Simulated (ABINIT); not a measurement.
# Cu2O (Cuprite) (Pn-3m) in ABINIT: notebook, part 2 of 2

ABINIT 10.8.3 (patched build). Earlier steps stand in the parts before.

**5. Single point, LDA**

run.abi reads:

```
# Pseudopotentials
pp_dirpath "./"
pseudos "Cu.LDA_PW-JTH.xml, O.LDA_PW-JTH.xml"

# Structure
acell 8.0502332909 8.0502332909 8.0502332909
rprim
     1.0000000000     0.0000000000     0.0000000000
     0.0000000000     1.0000000000     0.0000000000
     0.0000000000     0.0000000000     1.0000000000
ntypat 2
znucl 29 8
natom 6
typat 1 1 1 1 2 2
xred
     0.7500000000     0.2500000000     0.7500000000
     0.7500000000     0.7500000000     0.2500000000
     0.2500000000     0.7500000000     0.7500000000
     0.2500000000     0.2500000000     0.2500000000
     0.5000000000     0.5000000000     0.5000000000
     0.0000000000     0.0000000000     0.0000000000

# Plane-wave basis
ecut 23.0
pawecutdg 45.0

# k points
kptopt 1
ngkpt 2 2 2
nshiftk 1
shiftk 0.0 0.0 0.0

# Exchange and correlation
ixc 7

# Bands and occupations
nband 53
occopt 3
tsmear 0.05 eV

# SCF cycle
nstep 100
tolvrs 1.0e-9

# Output
iomode 3
prtwf 0
prtden 0
prteig 0
prtebands 0
enunit 1
```

Potentials or basis: JTH PAW LDA v2.0.

The run is started by

```bash
$ abinit run.abi > log 2>&1
```

run.abo:

```text
.Version 10.8.3 of ABINIT
 Symmetries : space group Pn -3 m (#224); Bravais cP (primitive cubic)
================================================================================
 Values of the parameters that define the memory need of the present run
     intxc =       0    ionmov =       0      iscf =      17    lmnmax =      18
     lnmax =       6     mgfft =      36  mpssoang =       3    mqgrid =    3001
     natom =       6  nloc_mem =       2    nspden =       1   nspinor =       1
    nsppol =       1      nsym =      48    n1xccc =       1    ntypat =       2
    occopt =       3   xclevel =       1
       mpw =        1400          nfft =       46656          nkpt =           4
 PAW method is used; the additional fine FFT grid is defined by:
   mgfftf=        50    nfftf =    125000
================================================================================
================================================================================

--------------------------------------------------------------------------------
------------- Echo of variables that govern the present computation ------------
--------------------------------------------------------------------------------
 -outvars: echo values of preprocessed input variables --------
            acell      8.0502332909E+00  8.0502332909E+00  8.0502332909E+00 Bohr
              amu      6.35460000E+01  1.59994000E+01
             ecut      2.30000000E+01 Hartree
           enunit           1
              ixc           7
         kptrlatt        2    0    0      0    2    0      0    0    2
          kptrlen      1.61004666E+01
            natom           6
            nband          53
            ngfft          36      36      36
          ngfftdg          50      50      50
             nkpt           4
            nstep         100
             nsym          48
           ntypat           2
           occopt           3
        pawecutdg      4.50000000E+01 Hartree
           prtden           0
        prtebands           0
           prteig           0
            prtwf           0
          spgroup         224
           tolvrs      1.00000000E-09
           tsmear      1.83746611E-03 Hartree
            typat      1  1  1  1  2  2
           useylm           1
           xangst      3.1949999978E+00  1.0649999993E+00  3.1949999978E+00
                       3.1949999978E+00  3.1949999978E+00  1.0649999993E+00
                       1.0649999993E+00  3.1949999978E+00  3.1949999978E+00
                       1.0649999993E+00  1.0649999993E+00  1.0649999993E+00
                       2.1299999986E+00  2.1299999986E+00  2.1299999986E+00
                       0.0000000000E+00  0.0000000000E+00  0.0000000000E+00
            xcart      6.0376749682E+00  2.0125583227E+00  6.0376749682E+00
                       6.0376749682E+00  6.0376749682E+00  2.0125583227E+00
                       2.0125583227E+00  6.0376749682E+00  6.0376749682E+00
                       2.0125583227E+00  2.0125583227E+00  2.0125583227E+00
                       4.0251166454E+00  4.0251166454E+00  4.0251166454E+00
                       0.0000000000E+00  0.0000000000E+00  0.0000000000E+00
             xred      7.5000000000E-01  2.5000000000E-01  7.5000000000E-01
                       7.5000000000E-01  7.5000000000E-01  2.5000000000E-01
                       2.5000000000E-01  7.5000000000E-01  7.5000000000E-01
                       2.5000000000E-01  2.5000000000E-01  2.5000000000E-01
                       5.0000000000E-01  5.0000000000E-01  5.0000000000E-01
                       0.0000000000E+00  0.0000000000E+00  0.0000000000E+00
            znucl       29.00000    8.00000

================================================================================

 chkinp: Checking input parameters for consistency.

================================================================================
[... 153 lines left out ...]
    5      2.12999999855345     2.12999999855345     2.12999999855345
    6      0.00000000000000     0.00000000000000     0.00000000000000

 cartesian forces (hartree/bohr) at end:
    1     -0.00000000000000    -0.00000000000000    -0.00000000000000
    2     -0.00000000000000    -0.00000000000000    -0.00000000000000
    3     -0.00000000000000    -0.00000000000000    -0.00000000000000
    4     -0.00000000000000    -0.00000000000000    -0.00000000000000
    5     -0.00000000000000    -0.00000000000000    -0.00000000000000
    6     -0.00000000000000    -0.00000000000000    -0.00000000000000
 frms,max,avg= 0.0000000E+00 0.0000000E+00   0.000E+00  0.000E+00  0.000E+00 h/b

 cartesian forces (eV/Angstrom) at end:
    1     -0.00000000000000    -0.00000000000000    -0.00000000000000
    2     -0.00000000000000    -0.00000000000000    -0.00000000000000
    3     -0.00000000000000    -0.00000000000000    -0.00000000000000
    4     -0.00000000000000    -0.00000000000000    -0.00000000000000
    5     -0.00000000000000    -0.00000000000000    -0.00000000000000
    6     -0.00000000000000    -0.00000000000000    -0.00000000000000
 frms,max,avg= 0.0000000E+00 0.0000000E+00   0.000E+00  0.000E+00  0.000E+00 e/A
 length scales=  8.050233290900  8.050233290900  8.050233290900 bohr
              =  4.259999997107  4.259999997107  4.259999997107 angstroms
 Fermi (or HOMO) energy (eV) =   4.71643   Average Vxc (eV)= -10.91990
 Eigenvalues (   eV  ) for nkpt=   4  k points:
 kpt#   1, nband= 53, wtk=  0.12500, kpt=  0.0000  0.0000  0.0000 (reduced coord)
-106.84013 -106.83851 -106.83851 -106.83851  -64.80906  -64.79428  -64.79428  -64.79428
 -64.62399  -64.62399  -64.61588  -64.61588  -64.61588  -64.61245  -64.61245  -64.61245
 -15.44263  -14.66171   -2.89250   -2.89250   -2.89250   -0.52983   -0.40558   -0.40558
  -0.40558    1.35589    1.35589    1.47184    1.47184    1.47184    2.38466    2.38466
   2.48881    2.48881    2.48881    2.66203    2.66203    2.66203    2.82468    2.82468
   2.82468    4.42035    4.42035    4.42035    4.95729    5.52748    5.52748   12.24815
  12.24815   12.24815   13.56760   13.56760   13.56760
 prteigrs : prtvol=0 or 1, do not print more k-points.

--- !EnergyTerms
iteration_state     : {dtset: 1, }
comment             : Components of total free energy in Hartree
kinetic             :  5.92098688663146E+01
hartree             :  2.16027014583428E+02
xc                  : -1.65248546717763E+01
Ewald energy        : -4.50188720239399E+02
psp_core            :  2.60499125047965E+01
local_psp           : -5.33845525268333E+02
PAW spherical_terms : -1.25345114703965E+02
internal            : -8.24617418928934E+02
'-kT*entropy'       : -4.69997827060722E-05
total_energy        : -8.24617465928716E+02
total_energy_eV     : -2.24389843705684E+04
...

--- !EnergyTermsDC
iteration_state     : {dtset: 1, }
comment             : '"Double-counting" decomposition of free energy'
band_energy         : -8.79650224428049E+01
Ewald energy        : -4.50188720239399E+02
psp_core            :  2.60499125047965E+01
xc_dc               : -2.11047386757112E+02
PAW spherical_terms : -1.01466195046764E+02
internal            : -8.24617411981284E+02
'-kT*entropy'       : -4.69997827060722E-05
total_energy_dc     : -8.24617458981066E+02
total_energy_dc_eV  : -2.24389841815132E+04
...

--- !EnergyTermsWithPAWCore
iteration_state     : {dtset: 1, }
comment             : 'Components of total free energy, including PAW core contributions'
Total energy        : -6.75928613348931E+03
Total energy DC     : -6.75928612654166E+03
Total energy (eV)   : -1.83929545725481E+05
Total energy DC (eV): -1.83929545536426E+05
...

 Cartesian components of stress tensor (hartree/bohr^3)
  sigma(1 1)=  2.14718018E-04  sigma(3 2)=  0.00000000E+00
  sigma(2 2)=  2.14718018E-04  sigma(3 1)=  0.00000000E+00
  sigma(3 3)=  2.14718018E-04  sigma(2 1)=  0.00000000E+00

-Cartesian components of stress tensor (GPa)         [Pressure= -6.3172E+00 GPa]
- sigma(1 1)=  6.31722220E+00  sigma(3 2)=  0.00000000E+00
- sigma(2 2)=  6.31722220E+00  sigma(3 1)=  0.00000000E+00
- sigma(3 3)=  6.31722220E+00  sigma(2 1)=  0.00000000E+00

== END DATASET(S) ==============================================================
================================================================================

 -outvars: echo values of variables after computation  --------
            acell      8.0502332909E+00  8.0502332909E+00  8.0502332909E+00 Bohr
           etotal     -8.2461745898E+02
            fcart     -0.0000000000E+00 -0.0000000000E+00 -0.0000000000E+00
                      -0.0000000000E+00 -0.0000000000E+00 -0.0000000000E+00
                      -0.0000000000E+00 -0.0000000000E+00 -0.0000000000E+00
                      -0.0000000000E+00 -0.0000000000E+00 -0.0000000000E+00
                      -0.0000000000E+00 -0.0000000000E+00 -0.0000000000E+00
                      -0.0000000000E+00 -0.0000000000E+00 -0.0000000000E+00
           strten      2.1471801842E-04  2.1471801842E-04  2.1471801842E-04
                       0.0000000000E+00  0.0000000000E+00  0.0000000000E+00
           xangst      3.1949999978E+00  1.0649999993E+00  3.1949999978E+00
                       3.1949999978E+00  3.1949999978E+00  1.0649999993E+00
                       1.0649999993E+00  3.1949999978E+00  3.1949999978E+00
                       1.0649999993E+00  1.0649999993E+00  1.0649999993E+00
                       2.1299999986E+00  2.1299999986E+00  2.1299999986E+00
                       0.0000000000E+00  0.0000000000E+00  0.0000000000E+00
             xred      7.5000000000E-01  2.5000000000E-01  7.5000000000E-01
                       7.5000000000E-01  7.5000000000E-01  2.5000000000E-01
                       2.5000000000E-01  7.5000000000E-01  7.5000000000E-01
                       2.5000000000E-01  2.5000000000E-01  2.5000000000E-01
                       5.0000000000E-01  5.0000000000E-01  5.0000000000E-01
                       0.0000000000E+00  0.0000000000E+00  0.0000000000E+00
 Calculation completed.
```

Results:

* Free energy: -22438.9842 eV
* Band gap on the k mesh: 0.54 eV, direct
* Valence electrons inside the program's atomic spheres: Cu 17.39; O 4.58

Caveat: the k mesh is coarse (spacing up to 0.74 Å⁻¹), so the values aren't converged; the cutoff is too short for stress, so the log's stress isn't used.

**6. Summary**

```tsv
level	potentials or basis	k mesh	mesh quality	gap on the mesh (eV)
PBEsol	JTH PAW PBE v2.0	5 × 5 × 5	not flagged	0.50
PBE	JTH PAW PBE v2.0	5 × 5 × 5	not flagged	0.53
LDA	JTH PAW LDA v2.0	4 × 4 × 4	not flagged	0.54
LDA	JTH PAW LDA v2.0	2 × 2 × 2	coarse	0.54
```

Alike in all rows: task single point; no spin polarisation; cell as given; cutoff (eV) 626; smearing fermi-dirac 0.05 eV.

Caveats: some runs use coarse meshes; an odd mesh through Γ misses points on the zone boundary, where band edges often lie (some runs); the PAW data sets were made with another functional, which shifts forces and pressure a little (some runs).

Total energies depend on the potentials used, so only differences within one code and one set of settings carry meaning.

**7. Against experiment**

Step 2. The gap isn't set beside the deposited one, since this odd mesh misses points on the zone boundary.

Step 3. The gap isn't set beside the deposited one, since this odd mesh misses points on the zone boundary.

Step 4. A measured gap of Cu2O is 2.17 eV (direct; quoted in “Importance of surface oxygen vacancies for ultrafast hot carrier relaxation and transport in Cu2O”, 2021, arxiv:2103.03167); the calculated 0.54 eV misses it by -1.63 eV. So large a miss can be the level of theory's own, or it may mean another phase, state or a wrong row. The value is that of LDA, without temperature or zero-point motion. Semilocal functionals fall short of measured gaps as a rule.
